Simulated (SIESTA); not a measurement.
Si under changes of volume

One of the cells (14.958 Å³/atom); the others are scaled copies at fixed shape and fractional positions:

```
CELL_PARAMETERS angstrom
0.00000 2.65990 4.64324
2.42227 0.00000 4.64324
2.42227 2.65990 0.00000
ATOMIC_POSITIONS crystal
Si 0.22023 0.22023 0.77977
Si 0.77977 0.77977 0.22023
Si 0.27261 0.72739 0.27261
Si 0.72739 0.27261 0.72739
```

This isn't the form of Si at room conditions, which is diamond.

| Quantity | Value |
| --- | --- |
| Program | SIESTA 5.4.2 |
| Functional | LDA |
| Potentials or basis | PseudoDojo 0.4 standard (LDA files) |
| Basis | DZP (energy shift 0.003 Ry) |
| Grid cutoff | 500 Ry |
| Energy shift | 0.003 Ry |
| k mesh | 8 × 8 × 8 |
| Occupations | fermi-dirac, width 0.05 eV |
| Spin | no spin polarisation |

```csv
volume (Å³/atom),energy over the lowest point (meV/atom),pressure (GPa),largest force (eV/Å)
14.061,?,?,?
14.360,8.85,4.9,0.169
14.659,2.13,2.3,0.119
14.958,0.00,0.0,0.075
15.257,1.95,-2.1,0.035
15.557,7.54,-3.9,0.006
15.856,16.43,-5.6,0.034
```

Q: What does the run at 14.061 Å³/atom give?

A: Energy over the lowest point 20.70 meV/atom; pressure 7.8 GPa; largest force 0.223 eV/Å.

Worked out: A Birch-Murnaghan fit of order 3 (a polynomial in V^(-2/3)) to the other rows has its minimum at 14.96 Å³/atom with B0 = V·E''(V) = 109 GPa and B' = 4.6 at fixed shape and positions, which overstates the stiffness. It gives 20.66 meV/atom at 14.061 Å³/atom, against the run's 20.70, and -dE/dV = 7.8 GPa, against 7.8.

Energies are extrapolated to zero smearing.

Caveats: the basis of atomic orbitals isn't converged, which shifts pressures, moduli and gaps.

Timing: 7 timed runs behind this (LDA single point; inputs of 4 atoms) took 1.8 to 2.5 min of wall time each (median 2.2 min), on one thread of Arm Neoverse V2. Launch command of the longest: `siesta Si.fdf > Si.out 2>&1`. The hosts were shared with other jobs.
